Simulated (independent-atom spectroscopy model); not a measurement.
**CrCuO₂: electron backscattering and penetration**

Material: CrCuO₂, density 5.614 g/cm³ (from a cell in the Crystallography Open Database). Simulated by single-scattering Monte Carlo in a thick homogeneous target (6000 tracks per energy, so values carry statistical noise): Dirac partial-wave elastic cross sections of free atoms and continuous slowing down by the Joy-Luo formula, without straggling or secondary electrons. Tracks are followed down to 3 % of the beam energy or 100 eV, whichever is larger.

Beam tilt 70° from the normal.

```tsv
beam (keV)	backscatter coefficient	mean exit energy / beam energy	depth holding 99 % of tracks (nm)	median deposition depth (nm)	radius holding 90 % of exits (nm)
10	0.55	0.79	420	100	290
20	0.55	0.80	1400	350	910
50	0.56	0.80	6500	1700	4300
```

Run: 1.1 s of CPU time on 1 thread of Intel(R) Xeon(R) Processor @ 2.60GHz (shared host), peak memory 0.87 GiB.
